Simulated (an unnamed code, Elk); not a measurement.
**Deep levels in Pr**

```xyz
2
Lattice="3.6690 0.0000 0.0000 -1.8345 3.1774 0.0000 0.0000 0.0000 5.9200" Properties=species:S:1:pos:R:3 pbc="T T T"
Pr    0.0000    2.1183    1.4800
Pr    1.8345    1.0591    4.4400
```

Atom numbers follow the list: Pr1, Pr2.

The cell is COD entry 9008511, as deposited and not checked against the literature; nothing was relaxed.

Where the f shell is localised, expect the real compound to differ from this run without U.

Runs of this kind can end on a higher state of the open shell or of the magnetic order, so this needn't be the ground state of the method.

Computed with DFT, PBE, all-electron APW+lo, Dirac cores, scalar-relativistic bands (Elk 11.2.3 with local patches).

Settings: a Γ-centred 10×10×6 k mesh, Fermi–Dirac smearing of 0.0544 eV, R·Kmax = 8 on the mean sphere radius, lmax = 10, spin-polarised from start moments Pr1 up, Pr2 up, ending with a cell moment of 5.44 μB; the unnamed code's LAPW agrees with Elk's plain run of this crystal in finding no gap and within 0.2 μB a magnetic atom in the moment (where the two part, Elk's levels and gaps are left out).

Levels are Kohn–Sham eigenvalues in eV below the Fermi level. Cores are solved by the Dirac equation on point nuclei, without Breit or QED terms; the bands are scalar-relativistic. These are initial-state values: measured binding energies are usually larger (except deep s levels of the heaviest atoms), while splittings and shifts carry over better.

Pr1 (sphere radius 2.80 bohr, 56.84 e inside): 1s 41778.7, 2s 6717.4, 2p1/2 6348.2, 2p3/2 5865.9, 3s 1449.14, 3p1/2 1292.19, 3p3/2 1196.66, 3d3/2 922.95, 3d5/2 902.37, 4s 287.38, 4p1/2 228.59, 4p3/2 207.94, 4d3/2 111.38, 4d5/2 107.74

What are the spin–orbit splittings of the core shells of Pr1?

2p 482.3 eV, 3p 95.5 eV, 3d 20.6 eV, 4p 20.7 eV, 4d 3.6 eV.

Wall-clock times with 2 atoms in the input: unnamed code, 11 min on one thread of Arm Neoverse V1. The hosts were shared, so the times are rough. The unnamed code was a development build.
